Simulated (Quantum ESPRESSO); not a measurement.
Here is a Quantum ESPRESSO 7.5 calculation.

File pw.in:

```
&CONTROL
  calculation = 'scf'
  prefix = 'pwscf'
  outdir = './tmp'
  pseudo_dir = './pseudo'
  tprnfor = .true.
  tstress = .true.
  disk_io = 'low'
/
&SYSTEM
  ibrav = 0
  nat = 4
  ntyp = 2
  ecutwfc = 84
  nbnd = 38
  occupations = 'smearing'
  smearing = 'fd'
  degauss = 0.00367493
/
&ELECTRONS
  conv_thr = 8d-10
  electron_maxstep = 120
  mixing_beta = 0.5
/
ATOMIC_SPECIES
As    74.9216 As.upf
Ga    69.7230 Ga.upf
CELL_PARAMETERS angstrom
   3.9935904432    0.0000000000    0.0000000000
  -1.9967952216    3.4585507761    0.0000000000
   0.0000000000    0.0000000000    6.5861091900
ATOMIC_POSITIONS crystal
As     0.6666666667    0.3333333333    0.8740159000
As     0.3333333333    0.6666666667    0.3740159000
Ga     0.6666666667    0.3333333333    0.4999841000
Ga     0.3333333333    0.6666666667    0.9999841000
K_POINTS automatic
8 8 4 0 0 0
```

Contents of bands.in:

```
&CONTROL
  calculation = 'bands'
  prefix = 'pwscf'
  outdir = './tmp'
  pseudo_dir = './pseudo'
  disk_io = 'low'
  verbosity = 'high'
/
&SYSTEM
  ibrav = 0
  nat = 4
  ntyp = 2
  ecutwfc = 84
  nbnd = 38
  occupations = 'smearing'
  smearing = 'fd'
  degauss = 0.00367493
/
&ELECTRONS
  conv_thr = 1d-08
  electron_maxstep = 120
  mixing_beta = 0.5
  diago_full_acc = .true.
/
ATOMIC_SPECIES
As    74.9216 As.upf
Ga    69.7230 Ga.upf
CELL_PARAMETERS angstrom
   3.9935904432    0.0000000000    0.0000000000
  -1.9967952216    3.4585507761    0.0000000000
   0.0000000000    0.0000000000    6.5861091900
ATOMIC_POSITIONS crystal
As     0.6666666667    0.3333333333    0.8740159000
As     0.3333333333    0.6666666667    0.3740159000
Ga     0.6666666667    0.3333333333    0.4999841000
Ga     0.3333333333    0.6666666667    0.9999841000
K_POINTS crystal
60
 0.0000000000  0.0000000000  0.0000000000 1
 0.0625000000  0.0000000000  0.0000000000 1
 0.1250000000  0.0000000000  0.0000000000 1
 0.1875000000  0.0000000000  0.0000000000 1
 0.2500000000  0.0000000000  0.0000000000 1
 0.3125000000  0.0000000000  0.0000000000 1
 0.3750000000  0.0000000000  0.0000000000 1
 0.4375000000  0.0000000000  0.0000000000 1
 0.5000000000  0.0000000000  0.0000000000 1
 0.4583333333  0.0833333333  0.0000000000 1
 0.4166666667  0.1666666667  0.0000000000 1
 0.3750000000  0.2500000000  0.0000000000 1
 0.3333333333  0.3333333333  0.0000000000 1
 0.2962962963  0.2962962963  0.0000000000 1
 0.2592592593  0.2592592593  0.0000000000 1
 0.2222222222  0.2222222222  0.0000000000 1
 0.1851851852  0.1851851852  0.0000000000 1
 0.1481481481  0.1481481481  0.0000000000 1
 0.1111111111  0.1111111111  0.0000000000 1
 0.0740740741  0.0740740741  0.0000000000 1
 0.0370370370  0.0370370370  0.0000000000 1
 0.0000000000  0.0000000000  0.0000000000 1
 0.0000000000  0.0000000000  0.1250000000 1
 0.0000000000  0.0000000000  0.2500000000 1
 0.0000000000  0.0000000000  0.3750000000 1
 0.0000000000  0.0000000000  0.5000000000 1
 0.0625000000  0.0000000000  0.5000000000 1
 0.1250000000  0.0000000000  0.5000000000 1
 0.1875000000  0.0000000000  0.5000000000 1
 0.2500000000  0.0000000000  0.5000000000 1
 0.3125000000  0.0000000000  0.5000000000 1
 0.3750000000  0.0000000000  0.5000000000 1
 0.4375000000  0.0000000000  0.5000000000 1
 0.5000000000  0.0000000000  0.5000000000 1
 0.4666666667  0.0666666667  0.5000000000 1
 0.4333333333  0.1333333333  0.5000000000 1
 0.4000000000  0.2000000000  0.5000000000 1
 0.3666666667  0.2666666667  0.5000000000 1
 0.3333333333  0.3333333333  0.5000000000 1
 0.3030303030  0.3030303030  0.5000000000 1
 0.2727272727  0.2727272727  0.5000000000 1
 0.2424242424  0.2424242424  0.5000000000 1
 0.2121212121  0.2121212121  0.5000000000 1
 0.1818181818  0.1818181818  0.5000000000 1
 0.1515151515  0.1515151515  0.5000000000 1
 0.1212121212  0.1212121212  0.5000000000 1
 0.0909090909  0.0909090909  0.5000000000 1
 0.0606060606  0.0606060606  0.5000000000 1
 0.0303030303  0.0303030303  0.5000000000 1
 0.0000000000  0.0000000000  0.5000000000 1
 0.5000000000  0.0000000000  0.5000000000 1
 0.5000000000  0.0000000000  0.3750000000 1
 0.5000000000  0.0000000000  0.2500000000 1
 0.5000000000  0.0000000000  0.1250000000 1
 0.5000000000  0.0000000000  0.0000000000 1
 0.3333333333  0.3333333333  0.0000000000 1
 0.3333333333  0.3333333333  0.1250000000 1
 0.3333333333  0.3333333333  0.2500000000 1
 0.3333333333  0.3333333333  0.3750000000 1
 0.3333333333  0.3333333333  0.5000000000 1
```

Potentials or basis: PseudoDojo 0.4.1 SR PBE standard.

Run with:

```console
$ OMP_NUM_THREADS=1 pw.x -in pw.in > pw.out
$ OMP_NUM_THREADS=1 pw.x -in bands.in > bands.out
```

Q: Predict the band gap along the path.

A: 0.47 eV, direct.

Q: Estimate the largest force.

A: 0.015 eV/Å.

Q: Estimate the pressure.

A: 2.8 GPa.

Stress tensor (GPa, compression positive):
```
2.88 0.00 0.00
0.00 2.88 0.00
0.00 0.00 2.77
```

A hybrid or GW would open this gap; PBE tends to underestimate it.

The PBE band structure behind this (4 atoms in its input) took 6 min of wall time on one thread of Arm Neoverse V1. The host was shared with other jobs, which can slow a run.
